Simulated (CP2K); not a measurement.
Crystal: SiO2.

```
CELL_PARAMETERS angstrom
4.91497 0.00000 0.00000
-2.45748 4.25649 0.00000
0.00000 0.00000 5.43130
ATOMIC_POSITIONS crystal
Si 0.46891 0.00000 0.33333
Si 0.00000 0.46891 0.66667
Si 0.53109 0.53109 0.00000
O 0.85583 0.58661 0.88178
O 0.73078 0.14417 0.54844
O 0.41339 0.26922 0.21511
O 0.14417 0.73078 0.45156
O 0.58661 0.85583 0.11822
O 0.26922 0.41339 0.78489
```

The cell comes from a database or a generator and needn't be the stable form of this composition.

Base run:

```yaml
Program: CP2K 2026.2
Functional: PBE
Potentials_or_basis: all electrons (GAPW); pob-TZVP-rev2 basis
Density_cutoff: 6803 eV
k_mesh: 5 × 5 × 4
Occupations: fermi-dirac, width 0.05 eV
Spin: no spin polarisation
```

Its results: band gap on the k mesh 6.04 eV, indirect (least direct gap 6.33 eV); pressure 12.8 GPa; largest force 0.855 eV/Å.

Task: The run is repeated on the same cell with these changes: potentials or basis from all electrons (GAPW); pob-TZVP-rev2 basis to all electrons (GAPW); pob-DZVP-rev2 basis; basis sets from Si pob-TZVP-rev2, O pob-TZVP-rev2 to Si pob-DZVP-rev2, O pob-DZVP-rev2. What comes out?

Result: Band gap on the k mesh 6.72 eV, indirect (least direct gap 7.01 eV); pressure 12.0 GPa; largest force 0.844 eV/Å.

Caveats: the basis of atomic orbitals isn't converged, which shifts pressures, moduli and gaps.

Timing: of two timed runs behind this (PBE band structure; inputs of 9 atoms), the shorter took 39 s of wall time and the longer 90 s, on one thread of Arm Neoverse V2. Launch command: `OMP_NUM_THREADS=1 cp2k.psmp -i sio2_bands.inp -o sio2_bands.out`. The hosts were shared with other jobs, which can slow a run.
